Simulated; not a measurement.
What DFT gives for BF₂

```
CELL_PARAMETERS angstrom
5.57541 0.00000 0.00000
0.00000 6.63642 0.00000
-1.06156 0.00000 4.78839
ATOMIC_POSITIONS crystal
B 0.63100 0.06300 0.49300
B 0.86900 0.56300 0.00700
B 0.36900 0.93700 0.50700
B 0.13100 0.43700 0.99300
F 0.72900 0.20240 0.67810
F 0.77100 0.70240 0.82190
F 0.27100 0.79760 0.32190
F 0.22900 0.29760 0.17810
F 0.74940 0.03440 0.28240
F 0.75060 0.53440 0.21760
F 0.25060 0.96560 0.71760
F 0.24940 0.46560 0.78240
```

Level: PBE, no spin polarisation; 420 eV; 5×4×6 Γ-centred mesh; fermi-dirac occupations (width 0.1 eV); the program, fixed geometry.

(1) Metal or insulator? Give the gap.

(2) Give the Bader charges.

(3) What is the character of the valence top and the conduction bottom?

(4) What is the formation energy?

Origin: a database entry at a rescaled volume.

## Answers

(1) The gap is 4.92 eV, indirect (the least direct gap found is 4.98 eV).

(2) Bader charges in e: B +1.63, F -0.82. In the mean B gives up most and F takes most.

(3) Within 0.7 eV of the edges, the states project mainly on F p (52 %), B p (25 %) and B s (20 %) below the gap and on B p (73 %) and F p (22 %) above it.

(4) -2.37 eV an atom against the elements' usual phases (free molecules for gases, crystals otherwise, with no correction for O₂ or N₂), so it is bound against them; other compounds may still compete. Relaxing would lower it.

The run behind this (12 atoms in its input) needed 2.9 min (wall time) on one thread (processor not recorded). The program was a development build.
